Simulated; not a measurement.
**Charge transition levels of the Cr on the Mg site in MgO, term by term**

All numbers below come from an electronic-structure code, DFT PBE, scalar-relativistic, plane waves, PAW. (420 eV cutoff, 2×2×2 k-mesh, shifted by half a step, Gaussian smearing of 0.01 eV, collinear spin)

Host crystal, relaxed:

```xyz
2
Lattice="0.0000 2.1268 2.1268 2.1268 0.0000 2.1268 2.1268 2.1268 0.0000" Properties=species:S:1:pos:R:3 pbc="T T T"
Mg    0.0000    0.0000    0.0000
O     2.1268    2.1268    2.1268
```

The Cr on the Mg site was set at (0.000, 0.000, 0.000) of the host cell, in a supercell of 32 sites (308 Å³), relaxed at fixed cell in each charge q, from a start with the atoms near it displaced at random. The host's Kohn–Sham gap is 4.46 eV and its static dielectric constant 11.2 (mean). For each charge: the supercell's free energy over the neutral one with q electrons exchanged at the valence band top, F(q) − F(0) + qE_v; the image-charge term; and the term that aligns the potential far from the defect with the host's.

```csv
q,F(q) − F(0) + qE_v (eV),image charge (eV),alignment (eV)
+1,-4.157,0.275,0.195
0,0.000,0.000,0.000
-1,5.182,0.275,-0.424
```

Question: Add the terms and find the levels between neighbouring charges, ε(q/q′) = [A(q′) − A(q)]/(q − q′), with and without the two corrections.

Answer: A(q): -3.686 eV for +1, 0.000 eV for 0, 5.033 eV for -1.
```csv
level,corrected (eV over E_v),uncorrected (eV)
(+1/0),3.69,4.16
(0/-1),5.03,5.18
```

As a check, a point charge in a simple cubic cell of this volume has q²αe²/(2εL) = 0.270 q² eV (e² = 14.40 eV Å, α = 2.837, L = 6.75 Å); the shape of the real cell can change it somewhat. The term grows as q², so it pushes donor levels down and acceptor levels up. The program doubts the alignment for q = +1, -1, so levels beside it are uncertain by about that term.

Question: Which of these charges is lowest with the Fermi level at the valence band top, at mid-gap and at the conduction band bottom?

Answer: The line A(q) + qE_F that lies lowest gives the charge: +1 at E_F = 0.00 eV, +1 at E_F = 2.23 eV, 0 at E_F = 4.46 eV. (0/-1) falls outside this Kohn–Sham gap, so the change of charge isn't reached within it; the real gap is usually wider and may hold a localised level, while a level that comes from a carrier in the host's bands only marks the band edge and moves with it. In charge -1 the extra carrier may sit in the host's bands, sampled away from their edge; a term of -0.57 eV would put the level beside it at that edge (it also undoes corrections that don't apply to a spread carrier) and isn't included above. Charges beyond those computed could lie lower near the band edges.

Question: The neutral defect forms at 3.56 eV with atoms taken from and returned to the elements. What are the formation energies at those three Fermi levels, and what share of sites would hold the defect at 1200 K with E_F at mid-gap, if the host still stood at that temperature?

Answer: E_f = E_f(0) + A(q) + qE_F = -0.13, 2.10, 3.56 eV. In the dilute limit the share is exp(−E_f/k_BT) = exp(−2.101/0.1034) = 1.5×10⁻⁹, leaving out degeneracy and vibrational entropy. A negative value marks a Fermi level that can't be reached at these chemical potentials: the defect would form first and pull it back. Both elements stand at their elemental potentials, a limit that the host or competing compounds often put out of reach. The small cell and the narrow Kohn–Sham gap leave errors of tenths of an eV or more, which change the share by orders of magnitude.

Timing: 7 of the runs behind this (inputs of 2 to 32 atoms) took 2.4 s to 4.2 min of wall time each (median 39 s), on 1 to 4 threads of Arm Neoverse V1 (where recorded). For example: PBE single point, 2.4 s on 4 threads; PBE relaxation (3 runs), 1.9 to 4.2 min each on 4 threads. Launch command of the longest: `dft run input.yaml --threads 4 --pin off --max-ram 10240MiB --backend cpu --events-out ev --progress --plain --runs-dir out`. Each time covers all that its run computed. Some machines were shared, and the program was a development build.
